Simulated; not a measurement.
# MnO: the effect of starting spin order

MnO:

```
Mn O
1.0
     0.00000    2.22391    2.22391
     2.22391    0.00000    2.22391
     2.22391    2.22391    0.00000
Mn O
1 1
Direct
  0.00000 0.00000 0.00000
  0.50000 0.50000 0.50000
```

The cell is a database's computed one.

Alike in all runs:

* Program: an electronic-structure code
* Task: single point
* Functional: PBE
* Potentials or basis: built-in PAW
* Cutoff: 420 eV (not typed: the program's choice for these potentials)
* k mesh: 10 × 10 × 10
* Occupations: fermi-dirac, width 0.05 eV

```tsv
starting spin order	spin	starting moments	energy over the lowest run (meV/atom)	pressure (GPa)	final net moment (μB)	final largest site moment (μB)
spin off	no spin polarisation	-	?	?	?	?
fm	collinear spin, ferromagnetic start	[4.0, 0.0] μB	0.0	0.1	4.79	4.06
random	collinear spin, random start	[-4.2, 0.0] μB	0.0	0.1	-4.79	4.06
```

Problem. What does the run with starting spin order spin off give?

Solution. Energy over the lowest run 1087.3 meV/atom; pressure -33.9 GPa; final net moment 0.00 μB; final largest site moment 0.00 μB.

Caveats: a cell with one magnetic atom can't hold antiferromagnetic order, which such compounds often take (some runs); the pressure on the cell as given is tens of GPa (some runs); an odd number of electrons without spin polarisation forces a metal (some runs); a magnetic or distorted state may lie lower (some runs).

Run times: 3 timed runs behind this (PBE single point; inputs of 2 atoms) needed 0.82 to 2.9 s of wall time each, on 2 threads of Arm Neoverse V1. Launch command: `dft run input.yaml --threads 2 --pin off --max-ram 5632MiB --backend cpu --events-out ev --progress --plain --runs-dir out`. The hosts were shared with other jobs. The program was a development build.
